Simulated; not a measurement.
# A point defect in SiC

Level of theory: DFT PBE, scalar-relativistic, plane waves, PAW. Settings: 420 eV cutoff, 4×4×4 k-mesh, shifted by half a step, Gaussian smearing of 0.01 eV, collinear spin in charge 0 alone.

Host crystal, relaxed:

```cif
data_structure
_symmetry_space_group_name_H-M 'P 1'
_symmetry_Int_Tables_number 1
_cell_length_a 3.0969
_cell_length_b 3.0969
_cell_length_c 3.0969
_cell_angle_alpha 60.000
_cell_angle_beta 60.000
_cell_angle_gamma 60.000
_cell_volume 21.00
loop_
_atom_site_label
_atom_site_type_symbol
_atom_site_fract_x
_atom_site_fract_y
_atom_site_fract_z
_atom_site_occupancy
Si1 Si 0.25000 0.25000 0.25000 1
C1 C 0.00000 0.00000 0.00000 1
```

Supercell of 32 atoms, rows in host cell vectors: 1 1 1; 1 1 -3; -3 1 1. Atoms relax at the host's cell, keeping the symmetry that the supercell leaves at the site. The cell is small, so energies carry finite-size errors of tenths of an eV. The host's Kohn–Sham gap is 1.37 eV. Atoms are taken from and returned to the elements' standard states. Charged cells are corrected for image charges with the computed static dielectric tensor (mean 10.4) and aligned with the host's potential at far atoms (alignment terms reach 0.10 eV). No band-filling term is added, and the Fermi level counts from the host's valence band top.

Starting moments were lost in some runs.

The defect is an interstitial at (0.500, 0.500, 0.500) of the host cell.

```tsv
charge	E_f at the valence band top (eV)	over the neutral state (eV)	moment (μB)	largest move (Å)	atoms near the site
+1	1.51	-1.74	0.00	0.15	4 Si at 2.04 Å, 6 C at 2.17 Å
0	3.25	0.00	0.06	0.15	4 Si at 2.05 Å, 6 C at 2.17 Å
```

Among the charges computed the stable one is +1 at the valence band top and stays so across the gap. In charge 0 the extra carrier would gain by moving to a band edge of the host, so it isn't bound in the gap. In charge 0 the cell has partly filled bands: a level of the defect may be part filled, the carrier may sit in the host's bands, or levels may cross between the k points, so transitions that involve it are doubtful. Other sites of the defect weren't tried. Fractional moments come from partly filled bands of the small cell.

(1) Which element is it? Judge by the nearest distance in charge 0 and covalent radii.
A. W
B. Rb
C. Li
D. H
E. Ag

Results:

(1) C. The nearest neighbour is Si at 2.05 Å, and the summed covalent radii with Si are 2.56 Å for Ag, 1.42 Å for H, 2.39 Å for Li, 3.31 Å for Rb, 2.73 Å for W, so Li fits best. Bonds can miss such sums by a tenth of an ångström or more.

Timing: 6 of the runs behind this took 1.4 to 29 s of wall time each (median 5.3 s), on 1 to 4 threads of AMD EPYC 9R45 (Zen 5) or Arm Neoverse V1 (where recorded). For example: PBE single point (32 atoms), 7.3 s on 4 threads; PBE relaxation (2 runs, 33 atoms), 8.1 to 29 s each on 4 threads. Launch command of the longest: `dft run input.yaml --threads 4 --pin off --max-ram 8192MiB --backend cpu --events-out ev --progress --plain --runs-dir out`. Each time covers all that its run computed. Some machines were shared, and the program was a development build.
